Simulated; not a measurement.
# Defects and dopants in ZrSiO4

Calculated with a plane-wave PAW code (scalar-relativistic, PAW set soft_2), not measured. The host crystal, relaxed (Kohn–Sham gap 4.70 eV):

```
Zr Si O
1.0
    -3.30809    3.30809    2.98847
     3.30809   -3.30809    2.98847
     3.30809    3.30809   -2.98847
Zr Si O
2 2 8
Direct
  0.00000 0.00000 0.00000
  0.75000 0.25000 0.50000
  0.50000 0.50000 0.00000
  0.25000 0.75000 0.50000
  0.13461 0.31898 0.81563
  0.06898 0.75335 0.68437
  0.06898 0.38461 0.31563
  0.50335 0.31898 0.18437
  0.68102 0.49665 0.81563
  0.61539 0.93102 0.68437
  0.24665 0.93102 0.31563
  0.68102 0.86539 0.18437
```

Atoms are relaxed in small periodic supercells at the host's cell. Formation energies are those of the neutral defect, with atoms from and to the elements' standard states and no corrections; they are left out where an element with a U changes, an open 4f shell is known to end too high at times, atoms moved far or the cell holds a carrier in a band. Levels (charge-transition levels between lowest states, in eV over the host's valence band top) are given only between neighbouring charges that were both run, relaxed alike and hold no carrier in the host's bands; gaps are mostly too small at this level of theory, and levels shift with them. Distances are those to the atoms of the nearest element, out to 1.25 times the shortest (mean and range); atoms of other elements can lie among them. They are left out where the atom moved off its site or the cell is too small to hold the shell. Moments under 0.05 μB aren't shown.

| defect | method | host atoms | formation energy (eV) | moment on the added atom (μB) | nearest element, host → defect (Å) | levels (eV) | notes |
| --- | --- | --- | --- | --- | --- | --- | --- |
| Sn on a Zr site | PBEsol | 36 | 6.39 | – | 8 O: 2.20 (2.13 to 2.26) → 2.20 (2.13 to 2.27) | – | – |
| Sb on a Zr site | PBEsol | 36 | 7.89 | 0.10 | 8 O: 2.20 (2.13 to 2.26) → 2.24 (2.15 to 2.32) | (+1/0) 1.41 | e |
| Te on an O site | PBEsol | 36 | – | – | – | – | b |
| La on a Zr site | PBEsol | 36 | 3.93 | 0.07 | 8 O: 2.20 (2.13 to 2.26) → 2.33 (2.22 to 2.44) | (0/-1) 0.79 | d e |
| Gd on a Zr site | PBEsol | 36 | – | 6.62 | 8 O: 2.20 (2.13 to 2.26) → 2.28 (2.18 to 2.37) | – | a c f |
| Lu on a Zr site | PBEsol | 36 | – | – | 8 O: 2.20 (2.13 to 2.26) → 2.25 (2.15 to 2.35) | – | d f |
| Hf on a Zr site | PBEsol | 36 | -0.12 | – | 8 O: 2.20 (2.13 to 2.26) → 2.19 (2.12 to 2.26) | – | – |
| Ta on a Zr site | PBEsol | 36 | 3.80 | 0.43 | 8 O: 2.20 (2.13 to 2.26) → 2.16 (2.13 to 2.20) | (+1/0) 3.64 | – |
| Bi on a Zr site | PBEsol | 36 | 8.46 | 0.07 | 8 O: 2.20 (2.13 to 2.26) → 2.28 (2.18 to 2.37) | (0/-1) 1.90 | e |

Notes: a, Gd without a U keeps its half-filled shell, but its 4f levels lie too near the Fermi level; b, atoms moved by 0.8 Å or more, so the name tells the start and not the end, and no energy is given; c, open f or d shells may hold a state above the lowest; d, state may not be the lowest; e, the neutral cell has a partly filled level in the gap; f, the neutral cell holds a carrier in a band of the host.

Among the PBEsol rows the formation energy rises in the order Hf on a Zr site (-0.12), Ta on a Zr site (3.80), La on a Zr site (3.93), Sn on a Zr site (6.39), Sb on a Zr site (7.89), Bi on a Zr site (8.46).

Caveats: atoms kept the symmetry of the start, so a distorted state could lie lower; small cells.

Cost: 33 of the runs behind this took 2.4 s to 1.8 min of wall time each (median 18 s), on 8 threads of various Arm Neoverse processors. Of these: PBEsol single point (5 runs, 36 atoms), 2.4 to 4.3 s each; PBEsol cell relaxation (5 runs, 12 atoms), 12 to 26 s each; PBEsol relaxation (15 runs, 36 atoms), 10 to 64 s each; PBEsol phonon run (3 runs), 54 s to 1.8 min each. Launch command: `dft run input.yaml --threads 8 --pin off --max-ram 16384MiB --backend cpu --events-out ev --progress --plain --runs-dir out`. The times give a sense of scale, and aren't a controlled comparison. The machines were shared, and the program was a development build.
